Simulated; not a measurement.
**Stress against strain in Mg₂Si**

```
CELL_PARAMETERS angstrom
0.00000 3.19500 3.19500
3.19500 0.00000 3.19500
3.19500 3.19500 0.00000
ATOMIC_POSITIONS crystal
Mg 0.25000 0.25000 0.25000
Mg 0.75000 0.75000 0.75000
Si 0.00000 0.00000 0.00000
```

Atoms are numbered in the order listed.

The geometry is COD entry 9009039, unchecked; take it as a test cell. It differs from other determinations.

Level of theory: DFT, LDA, all-electron LAPW, scalar-relativistic.

Sampling and basis: a Γ-centred 11×11×11 k mesh, Fermi–Dirac smearing of 0.05 eV, basis error target 1 meV/atom, no spin polarisation.

The strain is applied along the Cartesian axes of the cell as listed (the other components stay zero). Fractional coordinates are held (clamped ions).

σ is the change of stress from the unstrained cell, whose pressure is -3.20 GPa (positive in compression); in σ tension is positive, so slopes are stress–strain coefficients at that pressure.

Only quantities that a quadratic follows smoothly over the whole series are listed; rougher ones are left out.

```
    εzz  σzz (GPa)  σxx (GPa)
-0.0200      -2.18      -0.36
 0.0000       0.00       0.00
 0.0100       1.02       0.15
 0.0200       2.00       0.28
```

**Question.** Fit the series and read off the stiffness at zero strain.

**Answer.** Least-squares fits y = p0 + p1 x + p2 x² to the rows give σzz (GPa): p1 = 104, p2 = -220; σxx (GPa): p1 = 16, p2 = -100. So C11 = 104 GPa and C12 = 16 GPa, which gives B = (C11 + 2 C12)/3 = 45 GPa.

**Question.** One run, at εzz = -0.0100, is withheld. Predict its row.

**Answer.** The fits give -1.07, -0.17; the run gave -1.07, -0.17.

Time and hardware: 5 timed runs behind this (inputs of 3 atoms) took 22 to 37 s of wall time each (median 22 s), on one thread of Arm Neoverse V1 or Intel Xeon at 2.5 GHz (Skylake/Cascade Lake). Launch command: `dft run input.yaml --threads 1 --pin off --max-ram 4096MiB --backend cpu --events-out ev --progress --plain --runs-dir out`. The hosts were shared with other jobs. The program was a development build.
